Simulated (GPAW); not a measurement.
Here is a GPAW 26.7.0 calculation.

Contents of run.py:

```python
from ase import Atoms
from ase.filters import FrechetCellFilter
from ase.io import write
from ase.optimize import BFGS
from ase.units import GPa
from gpaw import GPAW, PW, setup_paths

setup_paths.insert(0, '.')

atoms = Atoms(['Cr', 'N'],
              cell=[[0.0, 2.19985822, 2.19985822],
                    [2.19985822, 0.0, 2.19985822],
                    [2.19985822, 2.19985822, 0.0]],
              scaled_positions=[[0.75, 0.75, 0.75],
                                [0.0, 0.0, 0.0]],
              pbc=True)
atoms.set_initial_magnetic_moments([3.0, 0.0])

calc = GPAW(mode=PW(800),
            xc='PBEsol',
            kpts={'size': (10, 10, 10), 'gamma': True},
            occupations={'name': 'fermi-dirac', 'width': 0.05},
            nbands=15,
            convergence={'density': 1e-05, 'forces': 0.0001},
            maxiter=150,
            txt='gpaw.txt')
atoms.calc = calc
opt = BFGS(FrechetCellFilter(atoms, scalar_pressure=30 * GPa), trajectory='relax.traj', logfile='-')
done = opt.run(fmax=0.02, steps=60)
calc.write('gs.gpw')
write('result.traj', atoms)
print('Converged:', done)
print('Cell:', atoms.cell.cellpar().round(4))
print('Volume:', round(atoms.get_volume(), 4))
print(atoms.get_scaled_positions().round(5))
```

Potentials or basis: PAW data sets generated in the run's folder for this functional, pw.

Run with:

```console
$ gpaw-setup -f PBEsol Cr N
$ OMP_NUM_THREADS=1 python run.py
```

Problem. Predict the relaxed cell.

Solution. a = 2.967 Å, b = 2.967 Å, c = 2.967 Å, α = 60.00°, β = 60.00°, γ = 60.00°.

Problem. What does it give for the band gap on the k mesh?

Solution. None (metal or under the smearing width).

Problem. Predict the relaxed volume.

Solution. 9.23 Å³/atom.

The path:
| step | energy change (eV) | largest force (eV/Å) | pressure (GPa) | volume (Å³) |
| --- | --- | --- | --- | --- |
| 1 | 0.0000 | 0.0000 | -5.51 | 21.29 |
| 2 | 0.0066 | 0.0000 | 5.46 | 20.24 |
| 3 | 0.2201 | 0.0000 | 31.38 | 18.37 |
| 4 | 0.2036 | 0.0000 | 29.69 | 18.46 |

Caveat: each step starts from the last one's moments, so a moment once lost doesn't come back; the real-space grid changes only in steps as the cell moves; a cell with one magnetic atom can't hold antiferromagnetic order, which such compounds often take. With open d or f shells a metallic result of PBEsol can be an artefact of self-interaction; +U or a hybrid may open a gap.

Run time: the PBEsol cell relaxation behind this (2 atoms in its input) took 1.7 min of wall time on one thread of Arm Neoverse V2. The host was shared, so the time is rough.
